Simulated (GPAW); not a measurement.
# Mo2SeS3 (P3m1) in GPAW: a series of runs

Runs on Mo2SeS3. Level: PBEsol+U. Tasks: band structure.

Program: GPAW 26.7.0. These are calculated values, not measurements. Logs are shortened: lines on timing, memory, paths and dates and some standing lists are left out, and cuts for length are marked. The log counts tension as positive stress, the text compression.

## Step 1: The crystal as given

Symmetry: P3m1, No. 156, trigonal system. The conventional cell has a = 3.217 Å, b = 3.217 Å, c = 13.092 Å, α = 90.00°, β = 90.00°, γ = 120.00°. Mo (site symmetry 3m) is surrounded by 3 S at 2.41 Å and 3 Se at 2.52 Å. Around Mo (site symmetry 3m) lie 6 S at 2.41 Å. Se (site symmetry 3m) is surrounded by 3 Mo at 2.52 Å. Around S (site symmetry 3m) lie 3 Mo at 2.41 Å. Around S (site symmetry 3m) lie 3 Mo at 2.41 Å. S (site symmetry 3m) is surrounded by 3 Mo at 2.41 Å.

The cell comes from a database or a generator and needn't be the stable form of this composition.

## Step 2: Band structure, PBEsol+U

Contents of run.py:

```python
from ase import Atoms
from ase.dft.bandgap import bandgap
from ase.io import write
from ase.units import GPa
from gpaw import GPAW, PW, setup_paths

setup_paths.insert(0, '.')

atoms = Atoms(['Mo', 'Mo', 'Se', 'S', 'S', 'S'],
              cell=[[3.2172830351, 0.0, 0.0],
                    [-1.6086415176, 2.7862488396, 0.0],
                    [0.0, 0.0, 13.09156565]],
              scaled_positions=[[0.0, 0.0, 0.25673034],
                                [0.3333333333, 0.6666666667, 0.74771524],
                                [0.3333333333, 0.6666666667, 0.12666645],
                                [0.3333333333, 0.6666666667, 0.37352606],
                                [0.0, 0.0, 0.62991674],
                                [0.0, 0.0, 0.86544516]],
              pbc=True)

calc = GPAW(mode=PW(600),
            xc='PBEsol',
            kpts={'size': (7, 7, 2), 'gamma': True},
            occupations={'name': 'fermi-dirac', 'width': 0.05},
            setups={'Mo': ':d,4.0'},
            nbands=46,
            convergence={'density': 1e-05, 'energy': 1e-05},
            maxiter=150,
            txt='gpaw.txt')
atoms.calc = calc
energy = atoms.get_potential_energy()
forces = atoms.get_forces()
stress = atoms.get_stress()
calc.write('gs.gpw')
write('result.traj', atoms)
print(f'Energy: {energy:.6f} eV')
print('Forces (eV/A):')
print(forces.round(4))
print('Stress (GPa):', (stress / GPa).round(3))
print('Fermi level:', round(calc.get_fermi_level(), 4), 'eV')
print(f'Gap: {bandgap(calc)[0]:.4f} eV, direct: {bandgap(calc, direct=True)[0]:.4f} eV')

path = atoms.cell.bandpath('GMKGALHA,LM,KH', npoints=80, eps=1e-4)
bs_calc = calc.fixed_density(kpts=path, symmetry='off', nbands=70,
                             convergence={'bands': 'CBM+6.0', 'eigenstates': 1e-6}, txt='bands.txt')
bs = bs_calc.band_structure()
bs.write('bs.json')
print(f'Gap on the path: {bandgap(bs_calc)[0]:.4f} eV')
```

Potentials or basis: PAW data sets generated in the run's folder for this functional, pw.

Launch:

```bash
> gpaw-setup -f PBEsol Mo S Se
> OMP_NUM_THREADS=1 python run.py
```

gpaw.txt:

```text
__  _  _
 | _ |_)|_||  |
 |__||  | ||/\| - 26.7.0

Input parameters:
  mode=PW(ecut=600.0),
  convergence={'density': 1e-05, 'energy': 1e-05},
  kpts=MonkhorstPack(size=(7, 7, 2), gamma=True),
  maxiter=150,
  nbands=46,
  occupations=Occupations(name='fermi-dirac', width=0.05),
  setups={'Mo': ':d,4.0'},
  xc=XC(name='PBEsol')

Diagonalizing LCAO Hamiltonian
Converting LCAO to pw mode

       S
         Mo

       S

         S

       Mo
         Se

Atoms  # Å, Bohr magnetons
|   | symbol |         x |        y |         z |    initial magnetic moments |
|---|--------|-----------|----------|-----------|-----------------------------|
| 0 |     Mo |  0.000000 | 0.000000 |  3.361002 | ( 0.0000,  0.0000,  0.0000) |
| 1 |     Mo | -0.000000 | 1.857499 |  9.788763 | ( 0.0000,  0.0000,  0.0000) |
| 2 |     Se | -0.000000 | 1.857499 |  1.658262 | ( 0.0000,  0.0000,  0.0000) |
| 3 |      S | -0.000000 | 1.857499 |  4.890041 | ( 0.0000,  0.0000,  0.0000) |
| 4 |      S |  0.000000 | 0.000000 |  8.246596 | ( 0.0000,  0.0000,  0.0000) |
| 5 |      S |  0.000000 | 0.000000 | 11.330032 | ( 0.0000,  0.0000,  0.0000) |

Unit cell  # Å
| periodic |         x |        y |         z |   lengths |     angles |
|----------|-----------|----------|-----------|-----------|------------|
|      yes |  3.217283 | 0.000000 |  0.000000 |  3.217283 |  90.000000 |
|      yes | -1.608642 | 2.786249 |  0.000000 |  3.217283 |  90.000000 |
|      yes |  0.000000 | 0.000000 | 13.091566 | 13.091566 | 120.000000 |

Number of symmetries: 6
Symmetry operations  # r_c * U_cc + t_c -> r_c
|   | kind |            matrix            |
|---|------|------------------------------|
| 0 |  σ   |  1, 1, 0,  0,-1, 0,  0, 0, 1 |
| 1 |  E   |  1, 0, 0,  0, 1, 0,  0, 0, 1 |
| 2 |  C3  |  0, 1, 0, -1,-1, 0,  0, 0, 1 |
| 3 |  σ   |  0,-1, 0, -1, 0, 0,  0, 0, 1 |
| 4 |  σ   | -1, 0, 0,  1, 1, 0,  0, 0, 1 |
| 5 |  C3  | -1,-1, 0,  1, 0, 0,  0, 0, 1 |

BZ-sampling:
  Number of BZ points: 98
  Number of IBZ points: 16

  Monkhorst-Pack size: [7, 7, 2]
  Monkhorst-Pack shift: [0.0, 0.0, 0.25]

K-points  # in reciprocal-cell coordinates
|     |                                coordinates |     weight |
|-----|--------------------------------------------|------------|
|   0 | (  0.00000000,   0.00000000,   0.00000000) | 0.01020408 |
|   1 | (  0.00000000,   0.00000000,   0.50000000) | 0.01020408 |
|   2 | (  0.14285714,   0.00000000,   0.00000000) | 0.06122449 |
|   3 | (  0.14285714,   0.00000000,   0.50000000) | 0.06122449 |
|   4 | (  0.28571429,  -0.14285714,   0.00000000) | 0.06122449 |
|   5 | (  0.28571429,  -0.14285714,   0.50000000) | 0.06122449 |
|   6 | (  0.28571429,   0.00000000,   0.00000000) | 0.06122449 |
|   7 | (  0.28571429,   0.00000000,   0.50000000) | 0.06122449 |
|   8 | (  0.42857143,  -0.14285714,   0.00000000) | 0.12244898 |
|   9 | (  0.42857143,  -0.14285714,   0.50000000) | 0.12244898 |
| ... |                                            |            |
|  15 | (  0.42857143,   0.42857143,   0.50000000) | 0.06122449 |

Plane wave coefficients: 3952
Cutoff: 600.0 eV

Spin-components: 1 (collinear spins)
Bands:           46
Projectors:      32
Spin-degeneracy: 2
Datatype:        complex128

Parallelization:
  kpt:    1
  domain: 1
  band:   1

Density:
  Valence electrons: 52.0
  Components: 1
  Grid points: [20 20 75]
  Charge: 0.0  # |e|

Potential:
  Grid points: [20 20 75]

species:
  Mo:
    name:    Molybdenum
    Z:       42.0
    valence: 14
    core:    28
    charge:  0.0  # [|e|]
    Hubbard: {U: 4.0,  # eV
              l: 2,
              scale: True}
    compensation charges:
      type: gauss
      rc: 0.38  # [Å]
      lmax: 2
    cutoffs:
      filter: 2.16  # [Å]
      core: 1.42  # [Å]
    projectors
    | kind |    occ | energy [eV] | rcut [Å] |
    |------|--------|-------------|----------|
    |   4s |  2.000 |     -64.262 |    1.238 |
    |   5s |  1.000 |      -4.116 |    1.238 |
    |   4p |  6.000 |     -38.461 |    1.296 |
    |   5p |  0.000 |      -1.012 |    1.296 |
    |   4d |  5.000 |      -3.770 |    1.296 |
    |    d |        |      23.442 |    1.296 |

    Using partial waves for Mo as LCAO basis

  Se:
    name:    Selenium
    Z:       34.0
    valence: 6
    core:    28
    charge:  0.0  # [|e|]
    compensation charges:
      type: gauss
      rc: 0.27  # [Å]
      lmax: 2
    cutoffs:
      filter: 1.77  # [Å]
      core: 2.67  # [Å]
    projectors
    | kind |    occ | energy [eV] | rcut [Å] |
    |------|--------|-------------|----------|
    |   4s |  2.000 |     -17.281 |    0.847 |
    |   4p |  4.000 |      -6.511 |    1.005 |
    |    s |        |       9.930 |    0.847 |
    |    p |        |      20.700 |    1.005 |
    |    d |        |       0.000 |    0.847 |

    Using partial waves for Se as LCAO basis

  S:
    name:    Sulfur
    Z:       16.0
    valence: 6
    core:    10
    charge:  0.0  # [|e|]
    compensation charges:
      type: gauss
      rc: 0.24  # [Å]
      lmax: 2
    cutoffs:
      filter: 1.77  # [Å]
      core: 1.66  # [Å]
    projectors
    | kind |    occ | energy [eV] | rcut [Å] |
    |------|--------|-------------|----------|
    |   3s |  2.000 |     -17.192 |    0.974 |
    |   3p |  4.000 |      -6.978 |    0.979 |
    |    s |        |      10.020 |    0.974 |
    |    p |        |      20.234 |    0.979 |
    |    d |        |       0.000 |    0.900 |

    Using partial waves for S as LCAO basis

Reference energy: -318728.352063  # eV

eigensolver:
  PPCG
  Converge bands: occupied
  niter=2

density mixing:
  MSR1-Mixer
  Pratt-step length: 0.05
  Maximum mixing coefficient: 0.75
  Old densities: 10
  SVD Regularization: 0.005
  Good broyden scale: 1.0
  Trust region scale: 1.0
  Backstep threshold: 4.0
  History deletion threshold: 6.0
  Fourier metric: weight=20.0, sigma=0.015

occupation numbers:
  Fermi-Dirac:
    width: 0.0500  # eV

poisson solver:
  ecut: 4800.0  # eV

xc functional:
  name: PBEsol with 2 nearest neighbor stencil

convergence criteria:
- Maximum integral of absolute [dens]ity change: 1e-05 electrons / valence electron
- Maximum [total energy] change in last 3 cyles: 1e-05 eV / valence electron
- Maximum integral of absolute [eigenst]ate change: 4e-08 eV^2 / valence electron
maximum number of iterations: 150

SCF iterations
|iter     | |      energy | eigst |  dens |
|---------|-|-------------|-------|-------|
|iter:   1| |  -39.289173 | +0.55 |       |
|iter:   2| |  -38.565553 | -1.18 | -1.00 |
|iter:   3| |  -36.728709 | -1.15 | -1.06 |
|iter:   4| |  -36.738737 | -1.73 | -1.43 |
|iter:   5| |  -36.534547 | -2.31 | -1.61 |
|iter:   6| |  -36.533081 | -2.73 | -1.82 |
|iter:   7| |  -36.514455 | -3.09 | -1.98 |
|iter:   8| |  -36.511056 | -3.52 | -2.28 |
|iter:   9| |  -36.511000 | -4.45 | -2.82 |
|iter:  10| |  -36.511800 | -5.01 | -3.15 |
|iter:  11| |  -36.512260 | -5.11 | -3.39 |
|iter:  12| |  -36.512329 | -5.41 | -3.67 |
|iter:  13| |  -36.512334c| -6.55 | -4.08 |
|iter:  14| |  -36.512336c| -7.49c| -4.41 |
|iter:  15| |  -36.512337c| -7.78c| -4.48 |
|iter:  16| |  -36.512337c| -7.60c| -4.80 |
|iter:  17| |  -36.512337c| -7.65c| -4.66 |
|iter:  18| |  -36.512337c| -8.37c| -5.59c|

Converged in 18 steps
Energy contributions relative to reference atoms: (reference = -318728.352063)

Energy contributions:
  Kinetic:          -7.169376
  Coulomb:          -5.890047
  Zero:             -0.279105
  External:          0.000000
  Xc:              -23.173806
  Entropy:          -0.000005
  Spinorbit:         0.000000
  ----------------------------
  Free energy:     -36.512340
  Extrapolated:    -36.512337

dipole moment: (-23.177296, -24.378714, -0.513726)  # |e|*Ang

Fermi level: 7.533
Eigenvalues  # (at kpt = [0.000, 0.000, 0.000])
| band index |      eig [eV] | occ [0-2] |
|------------|---------------|-----------|
|          0 |       -54.375 |     2.000 |
|        ... |               |           |
|         18 |         4.478 |     2.000 |
|         19 |         5.099 |     2.000 |
|         20 |         5.099 |     2.000 |
|         21 |         5.823 |     2.000 |
|         22 |         5.830 |     2.000 |
|         23 |         5.830 |     2.000 |
[... 8 lines left out ...]
|         32 |        10.157 |     0.000 |
|         33 |        10.157 |     0.000 |
|        ... |               |           |
|         45 |        19.529 |     0.000 |

Gap: 0.958 eV
Transition (v -> c):
  (s=0, k=0, n=25, [0.00, 0.00, 0.00]) -> (s=0, k=12, n=26, [0.43, 0.29, 0.00])
Direct/indirect transitions are different
Direct gap: 1.391 eV
Transition at: (s=0, k=12, n=25, [0.43, 0.29, 0.00])

Forces  # eV/Ang
|        x |        y |        z |
|----------|----------|----------|
|  0.00000 |  0.00000 | -0.00386 |  # Mo   0
|  0.00000 | -0.00000 | -0.00124 |  # Mo   1
| -0.00000 |  0.00000 |  0.08914 |  # Se   2
|  0.00000 | -0.00000 | -0.08957 |  # S    3
| -0.00000 | -0.00000 |  0.06659 |  # S    4
|  0.00000 |  0.00000 | -0.06107 |  # S    5

Stress tensor  # eV/Ang^3
|        x |         y |         z |
|----------|-----------|-----------|
| 0.020791 |  0.000000 |  0.000000 |
| 0.000000 |  0.020791 | -0.000000 |
| 0.000000 | -0.000000 |  0.007903 |

# Writing to gs.gpw (mode='')
```

Run time: 4.6 min. Hardware: 1 thread of Arm Neoverse V2, shared host; peak memory 0.74 GiB.

What came out:

```
Free energy             : -36.5123 eV
Pressure                : -2.6 GPa
Largest force           : 0.090 eV/Å
Band gap along the path : 0.63 eV, indirect (least direct gap 0.85 eV)
```

Forces in eV/Å, atoms in the order of the input:
```
Mo   0.000  0.000 -0.004
Mo   0.000  0.000 -0.001
Se   0.000  0.000  0.089
S    0.000  0.000 -0.090
S    0.000  0.000  0.067
S    0.000  0.000 -0.061
```

Levels at the corners of the path, in eV from the valence-band top:
```csv
point,band 23,band 24,band 25,band 26,band 27,band 28,band 29,band 30
Γ,-1.28,-1.28,-0.85,0.00,2.23,2.23,2.48,2.48
M,-1.60,-1.28,-0.95,-0.89,1.59,1.86,1.94,2.24
K,-2.41,-2.23,-0.58,-0.22,0.63,1.22,2.32,2.92
Γ,-1.28,-1.28,-0.85,0.00,2.23,2.23,2.48,2.48
A,-1.28,-1.28,-0.40,-0.11,2.23,2.23,2.48,2.48
L,-1.60,-1.27,-0.95,-0.89,1.59,1.89,1.94,2.23
H,-2.49,-2.29,-0.58,-0.23,0.63,1.22,2.62,2.67
A,-1.28,-1.28,-0.40,-0.11,2.23,2.23,2.48,2.48
L,-1.60,-1.27,-0.95,-0.89,1.59,1.89,1.94,2.23
M,-1.60,-1.28,-0.95,-0.89,1.59,1.86,1.94,2.24
K,-2.41,-2.23,-0.58,-0.22,0.63,1.22,2.32,2.92
H,-2.49,-2.29,-0.58,-0.23,0.63,1.22,2.62,2.67
```

Caveat: this functional lacks dispersion, which binds the layers, so the pressure and a relaxed spacing across them are unreliable.

[end of part 1 of 2]
